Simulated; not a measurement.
Predict the output of the script below (unnamed code through its Python package).

The script reads `mose2.cif`:
```cif
data_MoSe2
_cell_length_a 6.737634
_cell_length_b 6.737634
_cell_length_c 6.737634
_cell_angle_alpha 28.28087
_cell_angle_beta 28.28087
_cell_angle_gamma 28.28087
_symmetry_space_group_name_H-M 'P 1'
_symmetry_Int_Tables_number 1
loop_
_symmetry_equiv_pos_as_xyz
'x, y, z'
loop_
_atom_site_label
_atom_site_type_symbol
_atom_site_fract_x
_atom_site_fract_y
_atom_site_fract_z
Mo1 Mo    0.333300    0.333300    0.333300
Se2 Se    0.749633    0.749633    0.749633
Se3 Se    0.583300    0.583300    0.583300
```

`mose2.py`
```python
"""What the engine would do for MoSe2, without solving."""

from dataclasses import replace

import dft as az
from ase.io import read


def main() -> None:
    atoms = read("mose2.cif")
    crystal = az.Crystal.from_ase(atoms)

    calc = (
        crystal.calculation()
        .scf(tolerance=1e-08)
        .functional(az.Functional.LDA)
        .occupations("methfessel_paxton", width=0.15)
        .kpoints(9)
    )
    for repeats in [(1, 1, 1), (2, 1, 1), (2, 2, 1), (2, 2, 2)]:
        told = replace(calc, crystal=crystal.supercell(*repeats)).session().plan(dry_run=True).describe()
        print(repeats, "bands", told.n_bands, "plane waves", tuple(told.n_pw_range), "k-points", len(told.kweights), "grid", tuple(told.fft_dense), "symmetry operations", told.n_sym_ops)


if __name__ == "__main__":
    main()
```

`python mose2.py` gives:
```text
DeckWarning: basis.ecutwfc = 420 eV, auto-derived from the records' recommended cutoffs: set by Mo (normal level)
(1, 1, 1) bands 27 plane waves (1162, 1213) k-points 85 grid (24, 24, 48) symmetry operations 6
(2, 1, 1) bands 52 plane waves (2331, 2395) k-points 205 grid (40, 24, 48) symmetry operations 4
(2, 2, 1) bands 104 plane waves (4678, 4771) k-points 205 grid (45, 45, 48) symmetry operations 8
(2, 2, 2) bands 208 plane waves (9365, 9517) k-points 85 grid (45, 45, 96) symmetry operations 48
```
(Warnings from the package without file and line.)

The run behind this (3 atoms in its input) took 2.6 s (wall time) on one thread of Arm Neoverse V2. The host was shared, so the time is rough. The program was a development build.
